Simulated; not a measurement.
Point defect: Cr on an Al site in AlP

Computed with DFT PBE, scalar-relativistic, plane waves, PAW. (420 eV cutoff, 2×2×2 k-mesh, shifted by half a step, Gaussian smearing of 0.01 eV, collinear spin)

Host crystal, relaxed:

```
CELL_PARAMETERS angstrom
0.00000 2.75367 2.75367
2.75367 0.00000 2.75367
2.75367 2.75367 0.00000
ATOMIC_POSITIONS crystal
Al 0.00000 0.00000 0.00000
P 0.75000 0.75000 0.75000
```

Supercell of 32 atoms, rows in host cell vectors: 1 -3 1; -3 1 1; 1 1 -3. Atoms relax at the host's cell, keeping the symmetry that the supercell leaves at the site. The cell is small, so energies carry finite-size errors of tenths of an eV. The host's Kohn–Sham gap is 1.63 eV. Atoms are taken from and returned to the elements' standard states. Charged cells are corrected for image charges with the computed static dielectric tensor (mean 10.4) and aligned with the host's potential at far atoms (alignment terms reach 0.15 eV; the program doubts the alignment in some charges, where it is up to 0.15 eV). No band-filling term is added, and the Fermi level counts from the host's valence band top.

Defect: Cr on an Al site set at (0.000, 0.000, 0.000) of the host cell. Before relaxation its nearest neighbours are 4 P at 2.38 Å.

```tsv
charge	E_f at the valence band top (eV)	over the neutral state (eV)	moment (μB)	largest move (Å)	atoms near the site
+1	1.60	-0.65	2.00	0.07	4 P at 2.31 Å
0	2.25	0.00	3.00	0.02	4 P at 2.36 Å
-1	3.49	1.24	4.00	0.02	4 P at 2.40 Å
```

Among the charges computed the stable one is +1 at the valence band top, changing to 0 at 0.65 eV, changing to -1 at 1.24 eV. In charge 0, -1 the cell has partly filled bands: a level of the defect may be part filled, the carrier may sit in the host's bands, or levels may cross between the k points, so transitions that involve it are doubtful.

Timing: 7 of the runs behind this took 1.9 to 70 s of wall time each (median 17 s), on 1 to 4 threads of Arm Neoverse V1 (where recorded). Among them: PBE single point, 3.9 s on 4 threads; PBE relaxation (3 runs), 56 to 70 s each on 4 threads. Launch command of the longest: `dft run input.yaml --threads 4 --pin off --max-ram 6144MiB --backend cpu --events-out ev --progress --plain --runs-dir out`. This isn't a like-for-like benchmark. Some machines were shared, so the times are rough. The program was a development build.
